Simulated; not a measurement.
# Electrostatic potentials at the P nuclei in P4S5

Cell: a computed structure from the Materials Project (it need not be an observed phase), taken as it stands.

Space group P2_1 (No. 4); a = 6.5535, b = 11.1622, c = 6.9014 Å, β = 111.72°.

| site | Wyckoff | site symmetry | x | y | z |
| --- | --- | --- | --- | --- | --- |
| P1 | 2a | 1 | 0.3183 | 0.0080 | 0.6040 |
| P3 | 2a | 1 | 0.5386 | 0.1345 | 0.5139 |
| P5 | 2a | 1 | 0.2497 | 0.2584 | 0.4355 |
| P7 | 2a | 1 | 0.5209 | 0.2375 | 0.9460 |
| S9 | 2a | 1 | 0.3712 | 0.0671 | 0.9111 |
| S11 | 2a | 1 | 0.7467 | 0.2053 | 0.7928 |
| S13 | 2a | 1 | 0.2869 | 0.3449 | 0.7168 |
| S15 | 2a | 1 | 0.0446 | 0.1089 | 0.3913 |
| S17 | 2a | 1 | 0.1578 | 0.3744 | 0.2118 |

One atom of each set is listed.

The numbers come from a DFT calculation (r2SCAN, plane waves and PAW, scalar-relativistic, 500 eV cutoff, Γ-centred 5×3×5 k-points, Fermi–Dirac smearing 0.05 eV).

The potential at a nucleus is that of all electrons and the other nuclei. A higher potential binds the core electrons more strongly, so differences between sites of one element are the initial-state part of core-level shifts.

**Question.** Rank the P sites by the potential at the nucleus, lowest first, and give each against the lowest.
A. P1: 2 S at 2.12–2.17 Å, 1 P at 2.27 Å
B. P5: 3 S at 1.93–2.10 Å, 1 P at 2.24 Å
C. P3: 1 S at 2.06 Å, 2 P at 2.24–2.27 Å
D. P7: 3 S at 2.11–2.14 Å

**Answer.** C (0.00 V), A (0.37 V), D (0.74 V), B (1.75 V).

Cost: a run of the calculation behind this (18 atoms in its input) took 1.9 min (wall time) on one thread of Intel Xeon 6975P-C (Granite Rapids). Launch command: `dft run input.yaml --threads 1 --pin off --max-ram 2560MiB --backend cpu --events-out ev --progress --plain --runs-dir out`. The host was shared with other jobs. The program was a development build.
